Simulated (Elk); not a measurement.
Bi: Kohn–Sham core eigenvalues

```
CELL_PARAMETERS angstrom
4.65615 0.00000 0.00000
0.00000 4.65863 0.00000
-0.05936 0.00000 6.45647
ATOMIC_POSITIONS crystal
Bi 0.82632 0.25000 0.23615
Bi 0.69753 0.25000 0.73420
Bi 0.30247 0.75000 0.26580
Bi 0.17368 0.75000 0.76385
```

Atom numbers follow the list: Bi1, Bi2, Bi3, Bi4.

Structure from Materials Project entry mp-567379 (possibly hypothetical), not relaxed further.

The calculation used DFT, PBE, all-electron APW+lo, Dirac cores, scalar-relativistic bands in Elk 11.2.3 with local patches.

Sampling and basis: a Γ-centred 6×6×5 k mesh, Fermi–Dirac smearing of 0.0272 eV, R·Kmax = 8 on the mean sphere radius, lmax = 10, no spin polarisation; no run of a second program bears this one out, and levels, gaps and moments can depend on Elk's basis and start.

Levels are Kohn–Sham eigenvalues in eV below the Fermi level. Cores are solved by the Dirac equation on point nuclei, without Breit or QED terms; the bands are scalar-relativistic. These are initial-state values: measured binding energies are usually larger (except deep s levels of the heaviest atoms), while splittings and shifts carry over better.

Bi1 (sphere radius 2.80 bohr, 81.15 e inside): 1s 90518.7, 2s 16245.3, 2p1/2 15605.5, 2p3/2 13285.2, 3s 3917.6, 3p1/2 3629.1, 3p3/2 3109.5, 3d3/2 2638.0, 3d5/2 2527.9, 4s 895.83, 4p1/2 770.46, 4p3/2 642.43, 4d3/2 438.87, 4d5/2 414.98, 4f5/2 150.85, 4f7/2 145.36, 5s 152.99, 5p1/2 109.57, 5p3/2 84.93
Bi2 (sphere radius 2.80 bohr, 81.16 e inside): 1s 90518.6, 2s 16245.2, 2p1/2 15605.4, 2p3/2 13285.1, 3s 3917.5, 3p1/2 3629.0, 3p3/2 3109.5, 3d3/2 2637.9, 3d5/2 2527.8, 4s 895.75, 4p1/2 770.37, 4p3/2 642.34, 4d3/2 438.79, 4d5/2 414.90, 4f5/2 150.77, 4f7/2 145.28, 5s 152.91, 5p1/2 109.49, 5p3/2 84.84

**Question.** What are the spin–orbit splittings of the core shells of Bi2?

**Answer.** 2p 2320.3 eV, 3p 519.5 eV, 3d 110.1 eV, 4p 128.0 eV, 4d 23.9 eV, 4f 5.5 eV, 5p 24.6 eV.

Shifts from these values (positive: deeper below the Fermi level) under changes of the run:

```csv
change,Bi1 1s (eV),Bi1 5p3/2 (eV),Bi2 1s (eV),Bi2 5p3/2 (eV)
volume scaled by 0.94,+0.03,+0.05,+0.03,+0.05
volume scaled by 0.98,+0.01,+0.02,+0.01,+0.02
volume scaled by 1.01,0.00,-0.01,0.00,-0.01
volume scaled by 1.04,-0.01,-0.03,-0.01,-0.03
volume scaled by 0.96,+0.02,+0.03,+0.02,+0.03
volume scaled by 0.99,0.00,+0.01,0.00,+0.01
volume scaled by 1.02,-0.01,-0.01,-0.01,-0.01
volume scaled by 1.06,-0.02,-0.04,-0.02,-0.04
```

Cost: 9 timed runs behind this (inputs of 4 atoms) took 1.9 to 5.7 min of wall time each (median 2.7 min), on one thread of Arm Neoverse N1 or Intel Xeon 6975P-C (Granite Rapids). Launch command: `OMP_NUM_THREADS=1 elk`. The hosts were shared, so the times are rough.
